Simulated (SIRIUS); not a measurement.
## CdCl2 under changes of volume

One of the cells (25.401 Å³/atom); the others are scaled copies at fixed shape and fractional positions:

```xyz
3
Lattice="1.9377 1.1188 5.8585 -1.9377 1.1188 5.8585 0.0000 -2.2375 5.8585" Properties=species:S:1:pos:R:3 pbc="T T T"
Cd    0.0000    0.0000    0.0000
Cl    0.0000    0.0000   13.1817
Cl    0.0000    0.0000    4.3939
```

* Program: SIRIUS 7.12.0
* Functional: PBEsol
* Potentials or basis: all-electron FP-LAPW
* Cutoff: 158 eV
* Basis: apw+lo standard
* k mesh: 8 × 8 × 8
* Occupations: fermi-dirac, width 0.05 eV
* Spin: no spin polarisation

| volume (Å³/atom) | energy over the lowest point (meV/atom) | gap on the mesh (eV) |
| --- | --- | --- |
| 23.409 | 4.47 | 3.50 |
| 23.907 | ? | ? |
| 24.405 | 0.00 | 3.34 |
| 25.401 | 8.58 | 3.20 |
| 25.899 | 16.87 | 3.13 |
| 26.397 | 27.35 | 3.07 |

**Question.** What does the run at 23.907 Å³/atom give?

**Answer.** Energy over the lowest point 0.43 meV/atom; gap on the mesh 3.42 eV.

Worked out: A Birch-Murnaghan fit of order 3 (a polynomial in V^(-2/3)) to the other rows has its minimum at 24.21 Å³/atom with B0 = V·E''(V) = 53 GPa and B' = 5.1 at fixed shape and positions, which overstates the stiffness. It gives 0.39 meV/atom at 23.907 Å³/atom, against the run's 0.43. A straight line through the other rows of the gap, of slope -3.59 eV per unit of ln V, gives 3.42 eV, against the run's 3.42.

Energies are extrapolated to zero smearing.

A mesh can miss the band edges. Spin-orbit coupling on Cd is left out.

Run times: 6 timed runs behind this (PBEsol equation of state; inputs of 3 atoms) needed 2.6 to 2.9 min of wall time each (median 2.8 min), on one thread of Intel Xeon Platinum 8259CL (Skylake/Cascade Lake). The hosts were shared with other jobs.
